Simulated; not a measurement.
ScCuO2, 8 atoms in the cell. Symmetry: P6_3/mmc, No. 194, hexagonal system. The conventional cell has a = 3.215 Å, b = 3.215 Å, c = 11.386 Å, α = 90.00°, β = 90.00°, γ = 120.00°. Around Cu (site symmetry -6m2) lie 2 O at 1.83 Å. Sc (site symmetry -3m) is surrounded by 6 O at 2.12 Å. O (site symmetry 3m) has 1 Cu at 1.83 Å as nearest neighbours. 

- Program: an electronic-structure code
- Task: single point
- Functional: PBE
- Potentials or basis: built-in PAW
- Cutoff: 420 eV (not typed: the program's choice for these potentials)
- k mesh: 10 × 10 × 3
- Occupations: gaussian, width 0.1 eV
- Spin: no spin polarisation

Potentials or basis: built-in PAW.

Command:

```console
$ dft run input.yaml --threads 4 --pin off --max-ram 11264MiB --backend cpu --events-out ev --progress --plain --runs-dir out
```

Hardware: 4 threads of AMD EPYC (Zen 3), with other jobs on the host.

Question: Estimate the wall time of this run.

Answer: It took 2.9 s on 4 threads of AMD EPYC (Zen 3), with other jobs on the host, peak memory 0.54 GiB. Counts: scf iterations 7, plane waves 2031, k points 28, bands 51.
